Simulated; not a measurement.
Input and command of a plane-wave DFT calculation:

```yaml
crystal:
  lattice:
    - [3.1900701656, 0.0, 0.0]
    - [-1.5950350828, 4.223464079, 0.0]
    - [0.0, 0.0, 27.987070347]
  atoms:
    - { symbol: Si, position: [0.4298983556, 0.8597967113, 0.3037116746] }
    - { symbol: Mo, position: [0.1426273686, 0.2852547373, 0.3390747277] }
    - { symbol: Si, position: [0.8553563816, 0.7107127633, 0.3744377809] }
    - { symbol: Si, position: [0.5725257243, 0.1450514487, 0.4092542297] }
    - { symbol: Mo, position: [0.2844988467, 0.5690762704, 0.4444830803] }
    - { symbol: Si, position: [0.9983956565, 0.9967586951, 0.4805710113] }
    - { symbol: Si, position: [0.7135468455, 0.4269293001, 0.5157278907] }
    - { symbol: Mo, position: [0.4216757594, 0.8438466427, 0.5478233465] }
    - { symbol: Si, position: [0.131913897, 0.2624964958, 0.5800059551] }
    - { symbol: C, position: [0.131913897, 0.2624964958, 0.6471798313] }
    - { symbol: H, position: [0.131913897, 0.2624964958, 0.6864836951] }
basis:
  ecutwfc: 420
kpoints:
  mp_grid: { grid: [10, 7, 1] }
hamiltonian:
  xc: pbesol
scf:
  occupations: { method: gaussian, width: 0.1 }
output:
  forces: true
  eigenvalues: true
relax:
  adjacent_minimum: "off"
  f_tol: 0.03
  max_steps: 70
  constraints: [{ sites: [0, 1, 2, 3] }]
efield:
  axis: 3
  dipole_correction: true
  ramp_width: 0.04
```

```bash
dft run input.yaml --threads 4 --pin off --max-ram 10240MiB --backend cpu --events-out ev --progress --plain --runs-dir out
```

Processor: Intel(R) Xeon(R) Platinum 8259CL CPU @ 2.50GHz (Skylake/Cascade Lake), 4 threads, on a host shared with other jobs.

Problem. How long does it run, and how much memory does it take?

Solution. About 4.4 min on 4 threads of Intel(R) Xeon(R) Platinum 8259CL CPU @ 2.50GHz (Skylake/Cascade Lake), with other jobs on the host, peak memory 1.1 GiB. It solves 47 bands at 36 k points (the mesh reduced by symmetry) with about 7367 plane waves, in 95 SCF iterations over 17 ionic steps.
